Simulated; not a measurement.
Theory: DFT PBE, scalar-relativistic, plane waves, PAW. All cells share a 420 eV cutoff and Γ-centred k meshes spaced at most about 0.3 Å⁻¹ (2π included). No spin polarisation.

These are static total energies at zero pressure.

Compare these two cells of Cd₂SiO₄, each relaxed at this level.

A.

```
CELL_PARAMETERS angstrom
0.00000 5.00848 5.96721
3.05266 0.00000 5.96721
3.05266 5.00848 0.00000
ATOMIC_POSITIONS crystal
Cd 0.56361 0.93639 0.56361
Cd 0.93639 0.56361 0.93639
Cd 0.68639 0.31361 0.68639
Cd 0.31361 0.68639 0.31361
Si 0.25000 0.25000 0.25000
Si 0.00000 0.00000 0.00000
O 0.27260 0.37574 0.43378
O 0.91788 0.43378 0.37574
O 0.43378 0.91788 0.27260
O 0.37574 0.27260 0.91788
O 0.97740 0.87426 0.81622
O 0.33212 0.81622 0.87426
O 0.87426 0.97740 0.33212
O 0.81622 0.33212 0.97740
```

B.

```
CELL_PARAMETERS angstrom
-1.77855 1.77855 5.98468
1.77855 -1.77855 5.98468
1.77855 1.77855 -5.98468
ATOMIC_POSITIONS crystal
Cd 0.34740 0.34740 0.00000
Cd 0.65260 0.65260 0.00000
Si 0.00000 0.00000 0.00000
O 0.84432 0.84432 0.00000
O 0.00000 0.50000 0.50000
O 0.50000 0.00000 0.50000
O 0.15568 0.15568 0.00000
```

Question: Which form is favoured at zero pressure, and by what margin per atom?

Answer: A is lower, by 285 meV/atom. A has space group Fddd (No. 70), 13.0 Å³/atom and a gap of 1.51 eV on its mesh; B has the K2NiF4 type, space group I4/mmm (No. 139), 10.8 Å³/atom and a gap of 0.48 eV. Counting O atoms around Cd and Si (those within 1.25 times the shortest such distance or 1.15 times the sum of covalent radii, 1.27 where that leaves under three; a plus sign parts nearer from farther groups), A has Cd 2+4, Si 4 and B has Cd 1+8, Si 6. The lower one is the more open, so pressure narrows the difference. Origin: A, reached from a Materials Project cell; B, invented.

Kohn–Sham gaps at this level usually fall short of measured ones. Cells relaxed within their symmetry can be saddle points.
